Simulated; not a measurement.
**Se: stiffness from a series of strains**

```xyz
3
Lattice="4.3552 0.0000 0.0000 -2.1776 3.7717 0.0000 0.0000 0.0000 4.9494" Properties=species:S:1:pos:R:3 pbc="T T T"
Se    0.9451    0.0000    0.8249
Se   -0.4725    0.8185    4.1245
Se    1.7050    2.9532    2.4747
```

Atom numbers follow the list: Se1, Se2, Se3.

The geometry is COD entry 9008579, unchecked; take it as a test cell.

Computed with DFT, PBEsol, all-electron LAPW, scalar-relativistic.

Sampling and basis: a Γ-centred 8×8×6 k mesh, Fermi–Dirac smearing of 0.02 eV, basis error target 1 meV/atom, no spin polarisation.

The strain is applied along the Cartesian axes of the cell as listed (the other components stay zero). Fractional coordinates are held (clamped ions).

σ is the change of stress from the unstrained cell, whose pressure is 2.88 GPa (positive in compression); in σ tension is positive, so slopes are stress–strain coefficients at that pressure.

Only quantities that a quadratic follows smoothly over the whole series are listed; rougher ones are left out.

```
    εzz  σzz (GPa)  σxx (GPa)
-0.0200      -3.09      -1.38
 0.0000       0.00       0.00
 0.0100       1.44       0.63
 0.0200       2.82       1.21
```

Question: Fit the series and read off the stiffness at zero strain.

Answer: Least-squares fits y = p0 + p1 x + p2 x² to the rows give σzz (GPa): p1 = 148, p2 = -330; σxx (GPa): p1 = 64.8, p2 = -220. So C33 = 148 GPa and C13 = 65 GPa, for these axes.

Question: One run, at εzz = -0.0100, is withheld. Predict its row.

Answer: The fits give -1.51, -0.67; the run gave -1.51, -0.67.

Timing: 5 timed runs behind this (inputs of 3 atoms) needed 48 to 69 s of wall time each (median 52 s), on one thread of Intel Xeon 6975P-C (Granite Rapids). Launch command: `dft run input.yaml --threads 1 --pin off --max-ram 4096MiB --backend cpu --events-out ev --progress --plain --runs-dir out`. The hosts were shared, so the times are rough. The program was a development build.
